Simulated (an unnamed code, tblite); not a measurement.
# Rb₂Pt₃S₄ with GFN2-xTB from a Python script

These are simulated results from tblite 0.8.0, not measurements. The cell began as a measured structure and was relaxed with r2SCAN in plane waves (unnamed code). All runs are without spin polarisation.

Space group Fmmm (No. 69), orthorhombic; conventional cell a = 6.407 Å, b = 10.915 Å, c = 13.078 Å, 25.41 Å³ an atom. Rb has 8 S at 3.57–3.72 Å and 6 Pt at 3.74–3.77 Å; Pt has 4 S at 2.36 Å and 4 Rb at 3.77 Å; Pt has 4 S at 2.36 Å and 4 Rb at 3.74 Å; S has 3 Pt at 2.36 Å and 4 Rb at 3.57–3.72 Å.

tblite solves periodic systems at the zone centre alone, so the script builds a cluster of 2×1×1 conventional cells (72 atoms), which folds in a coarse mesh of k points.

run.py reads:

```python
import json
from ase import Atoms
from ase.build import make_supercell
from ase.units import Bohr, GPa, Hartree
from tblite.interface import Calculator

atoms = Atoms(['Rb', 'Rb', 'Pt', 'Pt', 'Pt', 'S', 'S', 'S', 'S'],
              cell=[[0.0, 5.45772167, 6.53903511], [3.20363826, 0.0, 6.53903511], [3.20363826, 5.45772167, 0.0]],
              scaled_positions=[[0.347607129, 0.347607129, 0.652392871], [0.652392871, 0.652392871, 0.347607129], [0.0, 0.0, 0.0], [0.0, 0.0, 0.5], [0.5, 0.5, 0.0], [0.281007243, 0.945805534, 0.054194466], [0.945805534, 0.281007243, 0.718992757], [0.718992757, 0.054194466, 0.945805534], [0.054194466, 0.718992757, 0.281007243]],
              pbc=True)
cluster = make_supercell(atoms, [[-2, 2, 2], [1, -1, 1], [1, 1, -1]])
calc = Calculator('GFN2-xTB', cluster.numbers, cluster.positions / Bohr, lattice=cluster.cell[:] / Bohr, periodic=cluster.pbc)
calc.set('temperature', 0.02 / Hartree)
calc.set('max-iter', 150)
res = calc.singlepoint()
levels = res.get('orbital-energies') * Hartree
nv = round(res.get('orbital-occupations').sum() / 2)
cells = len(cluster) // len(atoms)
out = {'energy_per_cell': res.get('energy') * Hartree / cells, 'homo': levels[nv - 1], 'lumo': levels[nv],
       'stress': (-res.get('virial') * Hartree / cluster.get_volume() / GPa).tolist(), 'charges': res.get('charges')[:len(atoms)].tolist(), 'electrons': 2 * nv / cells}
json.dump(out, open('results.json', 'w'))
for key, value in out.items():
    print(key, value)
```

Command: `python run.py`.

The log:

```
------------------------------------------------------------
  cycle        total energy    energy error   density error
------------------------------------------------------------
      1     -214.6629063915  -2.1503121E+02   1.1243789E+00
      2     -218.9378962603  -4.2749899E+00   6.5516610E-01
      3     -219.8722367163  -9.3434046E-01   2.7553328E-01
      4     -220.0494918127  -1.7725510E-01   2.2079408E-01
      5     -220.0130363798   3.6455433E-02   1.1986325E-01
      6     -220.0783622741  -6.5325894E-02   1.8224017E-02
      7     -220.0782474283   1.1484579E-04   1.6551230E-02
      8     -220.0786295029  -3.8207456E-04   1.2257608E-02
      9     -220.0787220414  -9.2538564E-05   2.2410907E-03
     10     -220.0787370118  -1.4970415E-05   1.3321467E-03
     11     -220.0787497068  -1.2694917E-05   7.4436253E-04
     12     -220.0787494066   3.0019146E-07   5.5142462E-04
     13     -220.0787507704  -1.3637892E-06   3.6727416E-04
     14     -220.0787511100  -3.3965512E-07   9.9246464E-05
     15     -220.0787511251  -1.5089597E-08   5.8746769E-05
     16     -220.0787511311  -6.0400396E-09   3.0527239E-05
     17     -220.0787511300   1.1155521E-09   2.1745538E-05
     18     -220.0787511299   1.6990498E-10   9.2308838E-06
------------------------------------------------------------

energy_per_cell -748.5809815943771
homo -10.310738295220524
lumo -9.104466719378086
stress [[-2.248357443553504, -7.5024692193585e-06, 5.57577230325987e-06], [-7.502469219412022e-06, -2.9658282142024346, 2.096686960011162e-05], [5.5757723032386135e-06, 2.0966869600127125e-05, 2.3705064802483995]]
charges [0.7617012359441148, 0.761693028228272, -0.3541304660462997, -0.3340329274069581, -0.3341496758591014, -0.12526333086222374, -0.1252526313726719, -0.12525270995936638, -0.12526336644215053]
electrons 56.0
```

The cycle table is in hartree for the whole cluster, and the lines after it are in eV (the energy for one cell). The printed stress is in GPa and positive in compression, and the pressure is its mean diagonal.

GFN2-xTB gives a gap of 1.21 eV. On the same cell, plane-wave PBE (unnamed code, 6×6×6 k points and the special points) gives a gap of 1.38 eV and r2SCAN a gap of 1.63 eV; on shared hosts these took about 20 and 42 core-seconds on the 9-atom cell. Spin-orbit coupling, left out in all these runs, can cut or reorder the gap by tenths of an eV, up to about 1 eV with Pb or Bi. xTB was fitted to molecules, so gaps, charges and pressures of solids can be far off, and the gap also depends on the size of the cluster.

The same script was run on cells scaled at fixed shape and fractional coordinates:

```tsv
volume (Å³/atom)	energy (meV/atom)	pressure (GPa, positive in compression)	gap (eV)
22.36	51.4	7.30	1.46
23.88	6.6	2.46	1.33
25.41	0.0	-0.95	1.21
26.93	20.9	-3.32	1.09
28.46	60.9	-4.97	0.98
```

A Birch-Murnaghan fit puts the minimum at 24.94 Å³/atom, 1.8 % below the given cell, with a bulk modulus of 51.5 GPa at fixed shape.

xTB was fitted mostly to molecules, and a small cluster samples few k points, so gaps, pressures and kinks along a curve can be far from a solid's.

No spin-orbit coupling is included; it can move band edges with weight on the heavy atoms by tenths of an eV.
